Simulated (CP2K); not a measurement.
# HfTe2 (P-3m1) in CP2K: reference runs

How does HfTe2 come out in PBEsol? The cell is run as given.

Program: CP2K 2026.2. These are calculated values, not measurements. Logs are shortened: lines on timing, memory, paths and dates and some standing lists are left out, and cuts for length are marked.

## (1) The structure

It takes space group P-3m1 (No. 164, trigonal). Conventional cell: a = 3.992 Å, b = 3.992 Å, c = 7.032 Å, α = 90.00°, β = 90.00°, γ = 120.00°. Hf (site symmetry -3m) has 6 Te at 2.89 Å as nearest neighbours. Te (site symmetry 3m) has 3 Hf at 2.89 Å as nearest neighbours.

The cell is a database's computed one.

## (2) Single point, PBEsol

Input file hfte2_scf.inp:

```
&GLOBAL
  PROJECT hfte2_scf
  RUN_TYPE ENERGY_FORCE
  PRINT_LEVEL LOW
&END GLOBAL
&FORCE_EVAL
  METHOD QS
  STRESS_TENSOR ANALYTICAL
  &DFT
    BASIS_SET_FILE_NAME BASIS_MOLOPT_UZH
    POTENTIAL_FILE_NAME POTENTIAL_UZH
    &MGRID
      CUTOFF 450
      REL_CUTOFF 60
      NGRIDS 4
    &END MGRID
    &QS
      METHOD GPW
      EPS_DEFAULT 1.0E-10
    &END QS
    &KPOINTS
      SCHEME MONKHORST-PACK 8 8 4
      GAMMA_CENTERED T
      SYMMETRY T
      SYMMETRY_BACKEND SPGLIB
    &END KPOINTS
    &SCF
      SCF_GUESS ATOMIC
      EPS_SCF 1.0E-6
      MAX_SCF 100
      ADDED_MOS 15
      CHOLESKY OFF
      EPS_EIGVAL 1.0E-7
      &DIAGONALIZATION ON
        ALGORITHM STANDARD
      &END DIAGONALIZATION
      &MIXING ON
        METHOD BROYDEN_MIXING
        ALPHA 0.4
        BETA 1.5
        NBUFFER 8
      &END MIXING
      &SMEAR ON
        METHOD FERMI_DIRAC
        ELECTRONIC_TEMPERATURE 580.23
      &END SMEAR
    &END SCF
    &XC
      &XC_FUNCTIONAL
        &GGA_X_PBE_SOL
        &END GGA_X_PBE_SOL
        &GGA_C_PBE_SOL
        &END GGA_C_PBE_SOL
      &END XC_FUNCTIONAL
    &END XC
    &PRINT
      &KPOINTS ON
      &END KPOINTS
      &MULLIKEN ON
      &END MULLIKEN
      &MO ON
        ENERGIES T
        OCCUPATION_NUMBERS T
        &EACH
          QS_SCF 0
        &END EACH
        ADD_LAST NUMERIC
      &END MO
      &LOWDIN ON
      &END LOWDIN
      &HIRSHFELD ON
        SHAPE_FUNCTION DENSITY
      &END HIRSHFELD
      &E_DENSITY_CUBE ON
        STRIDE 1
      &END E_DENSITY_CUBE
      &V_HARTREE_CUBE ON
        STRIDE 1
      &END V_HARTREE_CUBE
      &ELF_CUBE ON
        STRIDE 1
      &END ELF_CUBE
    &END PRINT
  &END DFT
  &SUBSYS
    &CELL
      A 3.9924001523 0.0000000000 0.0000000000
      B -1.9962000762 3.4575199540 0.0000000000
      C 0.0000000000 0.0000000000 7.0323627100
      PERIODIC XYZ
    &END CELL
    &COORD
      SCALED
      Hf  0.0000000000 0.0000000000 0.0000000000
      Te  0.6666666667 0.3333333333 0.7526993500
      Te  0.3333333333 0.6666666667 0.2473006500
    &END COORD
    &KIND Hf
      BASIS_SET TZVP-MOLOPT-PBE-GTH-q12
      POTENTIAL GTH-PBE-q12
    &END KIND
    &KIND Te
      BASIS_SET TZVP-MOLOPT-PBE-GTH-q6
      POTENTIAL GTH-PBE-q6
    &END KIND
    &PRINT
      &ATOMIC_COORDINATES ON
      &END ATOMIC_COORDINATES
      &CELL ON
      &END CELL
      &SYMMETRY ON
      &END SYMMETRY
    &END PRINT
  &END SUBSYS
  &PRINT
    &FORCES ON
    &END FORCES
    &STRESS_TENSOR ON
    &END STRESS_TENSOR
  &END PRINT
&END FORCE_EVAL
```

Potentials or basis: POTENTIAL_UZH Hf GTH-PBE-q12, Te GTH-PBE-q6; TZVP-MOLOPT-PBE-GTH basis.

Run with:

```console
$ OMP_NUM_THREADS=1 cp2k.psmp -i hfte2_scf.inp -o hfte2_scf.out
```

hfte2_scf.out:

```text

 CP2K| version string:                                       CP2K version 2026.2
 CP2K| Input file name                                             hfte2_scf.inp

 GLOBAL| Force Environment number                                              1
 GLOBAL| Basis set file name                                    BASIS_MOLOPT_UZH
 GLOBAL| Potential file name                                       POTENTIAL_UZH
 GLOBAL| MM Potential file name                                     MM_POTENTIAL
 GLOBAL| Coordinate file name                                      __STD_INPUT__
 GLOBAL| Method name                                                        CP2K
 GLOBAL| Project name                                                  hfte2_scf
 GLOBAL| Run type                                                   ENERGY_FORCE
 GLOBAL| FFT library                                                       FFTW3
[... 8 lines left out ...]
 GLOBAL| CPU model name                                                  UNKNOWN

 CELL| Volume [angstrom^3]:                                            97.073351
 CELL| Vector a [angstrom]:       3.992     0.000     0.000   |a| =     3.992400
 CELL| Vector b [angstrom]:      -1.996     3.458     0.000   |b| =     3.992400
 CELL| Vector c [angstrom]:       0.000     0.000     7.032   |c| =     7.032363
 CELL| Angle (b,c), alpha [degree]:                                    90.000000
 CELL| Angle (a,c), beta  [degree]:                                    90.000000
 CELL| Angle (a,b), gamma [degree]:                                   120.000000
 CELL| Numerically orthorhombic:                                              NO
 CELL| Periodicity                                                           XYZ

 CELL_REF| Volume [angstrom^3]:                                        97.073351
 CELL_REF| Vector a [angstrom     3.992     0.000     0.000   |a| =     3.992400
 CELL_REF| Vector b [angstrom    -1.996     3.458     0.000   |b| =     3.992400
 CELL_REF| Vector c [angstrom     0.000     0.000     7.032   |c| =     7.032363
 CELL_REF| Angle (b,c), alpha [degree]:                                90.000000
 CELL_REF| Angle (a,c), beta  [degree]:                                90.000000
 CELL_REF| Angle (a,b), gamma [degree]:                               120.000000
 CELL_REF| Numerically orthorhombic:                                          NO
 CELL_REF| Periodicity                                                       XYZ
[... 10 lines left out ...]

  Total number of            - Atomic kinds:                                   2
                             - Atoms:                                          3
                             - Shell sets:                                     3
                             - Shells:                                        25
                             - Primitive Cartesian functions:                 13
                             - Cartesian basis functions:                     77
                             - Spherical basis functions:                     69

  Maximum angular momentum of- Orbital basis functions:                        3
                             - Local part of the GTH pseudopotential:          2
                             - Non-local part of the GTH pseudopotential:      4

 MODULE QUICKSTEP: ATOMIC COORDINATES IN ANGSTROM

   Atom Kind Element         X             Y             Z       Z(eff)     Mass
      1    1 Hf   72      0.000000      0.000000      0.000000  12.0000 178.4900
      2    2 Te   52      1.996200      1.152507      5.293255   6.0000 127.6000
      3    2 Te   52     -0.000000      2.305013      1.739108   6.0000 127.6000

 Crystal Symmetry Information
       International Symbol:                                               P-3m1
       Point Group Symbol:                                                   -3m
       Schoenflies Symbol:                                                 D3d^3
       Number of Symmetry Operations:                                         12

 SCF PARAMETERS         Density guess:                                    ATOMIC
                        --------------------------------------------------------
                        max_scf:                                             100
[... 7 lines left out ...]
                        --------------------------------------------------------
                        level_shift [a.u.]:                             0.000000
                        added MOs                                        15    0
                        --------------------------------------------------------
                        Mixing method:                            BROYDEN_MIXING
                                                charge density mixing in g-space
                        --------------------------------------------------------
                        Smear method:                                FERMI_DIRAC
                        Electronic temperature [K]:                        580.2
[... 54 lines left out ...]

 Extrapolation method: initial_guess

 Number of electrons:                                                         24
 Number of occupied orbitals:                                                 12
 Number of molecular orbitals:                                                27

 Number of orbital functions:                                                 69
 Number of independent orbital functions:                                     69

 SCF WAVEFUNCTION OPTIMIZATION

  Step     Update method      Time    Convergence         Total energy    Change
  ------------------------------------------------------------------------------
     1 NoMix/Diag. 0.40E+00    1.3     1.75672151       -65.8142042902 -6.58E+01
     2 Broy./Diag. 0.40E+00    1.2     0.04438048       -66.0468845268 -2.33E-01
     3 Broy./Diag. 0.40E+00    1.2     0.08001181       -65.7989116504  2.48E-01
     4 Broy./Diag. 0.40E+00    1.2     0.02128695       -65.6251353219  1.74E-01
     5 Broy./Diag. 0.40E+00    1.2     0.00715125       -65.6144360740  1.07E-02
     6 Broy./Diag. 0.40E+00    1.2     0.00423822       -65.5886258991  2.58E-02
     7 Broy./Diag. 0.40E+00    1.2     0.00246184       -65.5879922172  6.34E-04
     8 Broy./Diag. 0.40E+00    1.2     0.00082046       -65.5915757879 -3.58E-03
     9 Broy./Diag. 0.40E+00    1.2     0.00020766       -65.5948353683 -3.26E-03
    10 Broy./Diag. 0.40E+00    1.2     0.00021564       -65.5971436912 -2.31E-03
    11 Broy./Diag. 0.40E+00    1.2     0.00002574       -65.5977242197 -5.81E-04
    12 Broy./Diag. 0.40E+00    1.2     0.00004250       -65.5975924950  1.32E-04
    13 Broy./Diag. 0.40E+00    1.2     0.00001228       -65.5975454573  4.70E-05
    14 Broy./Diag. 0.40E+00    1.2     0.00000538       -65.5974965800  4.89E-05
    15 Broy./Diag. 0.40E+00    1.2     0.00000260       -65.5974907336  5.85E-06
    16 Broy./Diag. 0.40E+00    1.2     0.00000034       -65.5974907470 -1.33E-08

  *** SCF run converged in    16 steps ***

  Electronic density on regular grids:        -24.0000000007       -0.0000000007
  Core density on regular grids:               23.9999999952       -0.0000000048
  Total charge density on r-space grids:       -0.0000000056
  Total charge density g-space grids:          -0.0000000056

  Overlap energy of the core charge distribution:               0.00000000087481
  Self energy of the core charge distribution:               -107.72663885403172
  Core Hamiltonian energy:                                     22.26245883487326
  Hartree energy:                                              29.42068342406828
  Exchange-correlation energy:                                 -9.55377232089788
  Electronic entropic energy:                                  -0.00022183215385
  Fermi energy:                                                 0.18560602344485

  Total energy:                                               -65.59749074697287
  Total energy (extrapolated to T->0):                        -65.59737983089595

 MO| EIGENVALUES AND OCCUPATION NUMBERS FOR K POINT 1
 MO|
 MO|  Index      Eigenvalue [a.u.]        Eigenvalue [eV]             Occupation
 MO|      1              -2.090179             -56.876660               2.000000
 MO|      2              -0.971024             -26.422894               2.000000
 MO|      3              -0.970376             -26.405283               2.000000
 MO|      4              -0.968647             -26.358218               2.000000
 MO|      5              -0.200460              -5.454806               2.000000
 MO|      6              -0.197890              -5.384863               2.000000
[... 453 lines left out ...]
 MO|     26               0.645075              17.553376               0.000000
 MO|     27               0.690239              18.782363               0.000000
 MO| Sum:                                                              24.000002
 MO| E(Fermi):            0.185606 a.u.          5.050597 eV

 [... the levels of further k-points ...]

 The electron density is written in Cube    file format to the file:

 hfte2_scf-ELECTRON_DENSITY-1_0.cube

 !-----------------------------------------------------------------------------!
                     Mulliken Population Analysis

 #  Atom  Element  Kind  Atomic population                           Net charge
       1     Hf       1         12.045663                             -0.045663
       2     Te       2          5.977171                              0.022829
       3     Te       2          5.977166                              0.022834
 # Total charge                             24.000000                  0.000000

 !-----------------------------------------------------------------------------!

 !-----------------------------------------------------------------------------!
                           Hirshfeld Charges

  #Atom  Element  Kind  Ref Charge     Population                    Net charge
      1       Hf     1      12.000         11.812                         0.188
      2       Te     2       6.000          6.094                        -0.094
      3       Te     2       6.000          6.094                        -0.094

  Total Charge                                                            0.000
 !-----------------------------------------------------------------------------!

 LOWDIN POPULATION ANALYSIS

 #  Atom  Element  Kind  Atomic population                           Net charge
       1     Hf       1         14.177883                             -2.177883
       2     Te       2          4.911059                              1.088941
       3     Te       2          4.911058                              1.088942
 # Total charge                             24.000000                  0.000000

               ----- ELF is computed on the real space grid -----

 ELF is written in Cube    file format to the file:

 hfte2_scf-ELF_S1-1_0.cube

 ENERGY| Total FORCE_EVAL ( QS ) energy [hartree]            -65.597491749120891

 FORCES| Atomic forces [hartree/bohr]
 FORCES|   Atom     x               y               z               |f|
 FORCES|      1 -1.38899528E-09 -7.67371366E-09 -2.99256025E-08   3.09250202E-08
 FORCES|      2  1.03559650E-10  1.38485837E-09 -3.51386794E-03   3.51386794E-03
 FORCES|      3  1.28452592E-09  6.28520040E-09  3.51389749E-03   3.51389749E-03
 FORCES| Sum    -9.09713130E-13 -3.65489081E-12 -3.73840345E-10
 FORCES| Total atomic force                                       3.73859318E-10

 STRESS| Analytical stress tensor [bar]
 STRESS|                        x                   y                   z
 STRESS|      x       -1.44098175659E+04   6.49666721116E-02   2.44217174567E-03
 STRESS|      y        6.49666721116E-02  -1.44096941962E+04   4.79007638573E-02
 STRESS|      z        2.44217174567E-03   4.79007638573E-02  -5.77191086397E+02
 STRESS| 1/3 Trace                                            -9.79890094950E+03
 STRESS| Determinant                                          -1.19848571591E+11

 STRESS| Eigenvectors and eigenvalues of the analytical stress tensor [bar]
 STRESS|                        1                   2                   3
 STRESS| Eigenvalues  -1.44098454673E+04  -1.44096662950E+04  -5.77191086231E+02
 STRESS|      x           0.918845193949      0.394618181990      0.000000176568
 STRESS|      y          -0.394618181988      0.918845193943      0.000003462914
 STRESS|      z           0.000001204291     -0.000003251559      0.999999999994
```

It took 26 s on 1 thread of Arm Neoverse V2, shared host; peak memory 0.36 GiB.

What came out:

- Free energy: -1784.9985 eV
- Pressure: -1.0 GPa
- Largest force: 0.181 eV/Å
- Band gap on the k mesh: none (metal or under the smearing width)
- Mulliken charges: Hf -0.05; Te +0.02 e
- Hirshfeld charges: Hf +0.19; Te -0.09 e

Forces on the atoms (eV/Å):
```
Hf   0.000  0.000  0.000
Te   0.000  0.000 -0.181
Te   0.000  0.000  0.181
```

Caveat: Mulliken charges move with the basis; the potentials were made for another functional, which shifts forces and pressure; this functional lacks dispersion, which binds the layers, so the pressure and a relaxed spacing across them are unreliable; the basis of atomic orbitals isn't converged, which shifts pressures, moduli and gaps.
